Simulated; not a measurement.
**Lu on a Hf site in HfSiO4, calculated**

Level of theory: PBE, collinear spin where a state has unpaired electrons to hold, scalar-relativistic; plane waves to 420 eV (PAW set soft_2), k-mesh 2×2×2.

The relaxed host crystal (Kohn–Sham gap 5.31 eV over the whole zone):

```
Hf Si O
1.0
    -3.32245    3.32245    3.00747
     3.32245   -3.32245    3.00747
     3.32245    3.32245   -3.00747
Hf Si O
2 2 8
Cartesian
  0.0000 0.0000 0.0000
  0.0000 3.3225 1.5037
  3.3225 0.0000 1.5037
  0.0000 0.0000 3.0075
  3.3225 2.0984 -1.0891
  4.5465 0.0000 0.4147
  2.0984 0.0000 0.4147
  0.0000 1.2241 1.9184
  2.0984 3.3225 1.0891
  3.3225 1.2241 2.5928
  3.3225 -1.2241 2.5928
  1.2241 0.0000 4.0965
```

Supercell of 36 atoms, rows of the matrix [[0,1,1],[-1,0,-1],[-1,-2,0]] times the cell vectors; Lu on a Hf site at (0.000, 0.000, 0.000) in fractions of the cell above. Atoms are relaxed at the host's cell; charged cells sit in a uniform background. The cell loses 1 of its 6 Hf, so this is a heavily doped crystal.

Distances from the Lu atom (Å), by shell of the perfect crystal:

```csv
shell,perfect crystal,charge 0,charge -1
4 O,2.14,2.17,2.17
4 O,2.28,2.37,2.38
2 Si,3.01,3.03,3.02
```

| charge | moment of the cell (μB) | moment on Lu (μB) | 4f electrons on Lu | gap of the cell on the mesh (eV) | carriers |
| --- | --- | --- | --- | --- | --- |
| 0 | 0.86 | 0.04 | 14.0 | 0.00 | in a band of the host or near its edge |
| -1 | 0.00 | 0.00 | – | 5.17 | none in the bands |

On this mesh the host's own supercell has a gap of 5.32 eV.

At charge 0 a carrier lies in a band of the host or at its edge (levels aligned by the semicore states), so it isn't shown to be bound to the defect (semilocal functionals spread carriers too far and can miss a bound one), and no level is taken from that state.

Where are the charge-transition levels, and which charge is stable?

No transition between neighbouring charges can be given. Lowest charge for a Fermi level at mid gap: -1, at the conduction band bottom: -1 (among the charges 0, -1). With the Fermi level at the valence band top the state -1 costs 2.94 eV, and 0.29 eV with the Fermi level at mid gap, which lies 2.65 eV above the valence band top; atoms are taken from and to the elements' standard states.

No formation energy is given for the neutral state, since the neutral cell holds a carrier in a band.

Caveats: semilocal functionals make gaps too small, which shifts levels too; small supercell, so energies and levels can be off by tenths of an eV; the atoms kept the symmetry of the start, so a distorted state could lie lower.

Timing: 7 of the runs behind this took 3.3 to 81 s of wall time each (median 9.4 s), on 8 threads of Arm Neoverse V2. For example: PBE single point (36 atoms), 3.3 s; PBE cell relaxation (2 runs, 12 atoms), 4.9 to 9.4 s each; PBE relaxation (2 runs, 36 atoms), 17 to 55 s each; PBE phonon run, 81 s. Launch command: `dft run input.yaml --threads 8 --pin off --max-ram 16384MiB --backend cpu --events-out ev --progress --plain --runs-dir out`. The times give a sense of scale, and aren't a controlled comparison. The machines were shared with other jobs. The program was a development build.
